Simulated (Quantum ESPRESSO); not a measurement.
AlP in Quantum ESPRESSO: convergence with density cutoff

Crystal: AlP.

```xyz
2
Lattice="0.0000 2.7255 2.7255 2.7255 0.0000 2.7255 2.7255 2.7255 0.0000" Properties=species:S:1:pos:R:3 pbc="T T T"
P     4.0038    3.8626    4.1523
Al    0.1190    0.0923    0.0774
```

The cell isn't the ideal one: atoms moved at random, drawn with an rms of 0.15 Å.

* Program: Quantum ESPRESSO 7.5
* Task: single point
* Functional: LDA
* Potentials or basis: JTH 2.0 LDA
* Cutoff: 490 eV
* Density cutoff: 1959 eV
* k mesh: 8 × 8 × 8
* Occupations: methfessel-paxton, width 0.136 eV
* Spin: no spin polarisation

These are the settings of the first run; the series varies density cutoff, with any setting tied to it.

Hardware: 1 thread of Arm Neoverse V1, on a shared host.

| density cutoff | energy less the tightest run, at zero smearing (meV/atom) | SCF cycles | CPU time (s) | peak memory (GiB) |
| --- | --- | --- | --- | --- |
| 144 Ry | 0.10 | 8 | 32 | 0.07 |
| 180 Ry | 0.06 | 8 | 32 | 0.07 |
| 216 Ry | 0.03 | 8 | 32 | 0.07 |
| 252 Ry | 0.02 | 8 | 33 | 0.08 |
| 288 Ry | 0.01 | 8 | 32 | 0.08 |
| 360 Ry | 0.01 | 8 | 33 | 0.09 |
| 432 Ry | 0.00 | 8 | 33 | 0.1 |
| 576 Ry | 0.00 | 8 | 35 | 0.13 |

Against the tightest run, the energy stays within 1 meV/atom from 144 Ry on. The tightest run that finished is the yardstick and may itself not be fully converged.

Caveat, for the tightest run too: this smearing can shift energies of a crystal with a gap.
